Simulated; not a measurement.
# BaS2: do energies and stresses tell the same story?

The calculation used an electronic-structure code, DFT PBE, scalar-relativistic, plane waves, PAW.

Settings: cutoff 420 eV, Γ-centred mesh 8×8×4 on the computed 6-atom cell, Gaussian smearing of 0.02 eV; no spin polarisation.

Relaxed cell: C2/c, a = 9.313 Å, b = 4.808 Å, c = 9.092 Å, α = 90.00°, β = 117.98°, γ = 90.00°, 6 atoms in the primitive cell. Whether it is the stable form of this composition wasn't checked.

Energies at zero smearing and pressures from the stress tensor, at volumes with shape and atoms relaxed:
```
V (Å³/atom) E − E(first) (meV/atom) P (GPa)
     26.366                     0.00     5.84
     27.264                   -27.51     4.02
     28.163                   -45.57     2.46
     29.062                   -55.53     1.13
     29.961                   -58.61     0.00
     30.860                   -55.87    -0.95
     31.759                   -48.24    -1.74
     32.957                   -31.85    -2.59
```

Q: Check P = −dE/dV between neighbouring volumes, and get the bulk modulus from the pressures alone.

A: With 1 eV/Å³ = 160.2 GPa:
| middle V (Å³/atom) | −ΔE/ΔV (GPa) | mean P (GPa) |
| --- | --- | --- |
| 26.815 | 4.905 | 4.929 |
| 27.714 | 3.219 | 3.242 |
| 28.613 | 1.776 | 1.797 |
| 29.511 | 0.549 | 0.569 |
| 30.410 | -0.489 | -0.471 |
| 31.309 | -1.361 | -1.344 |
| 32.358 | -2.191 | -2.167 |

The two differ by 0.02 GPa at most. The mean of two end pressures misses the average over a step by about ΔV² P″/12, up to 0.02 GPa here; with that taken off 0.01 GPa remains. Around V = 29.961 Å³/atom, the two neighbours give B = −V ΔP/ΔV = 29.961 × 2.08 / 1.798 = 34.6 GPa, against B0 = 34.3 GPa from the Birch–Murnaghan fit of the energies.

Cost: 9 runs of about 16 core-minutes in all, on Arm Neoverse V1 (shared hosts).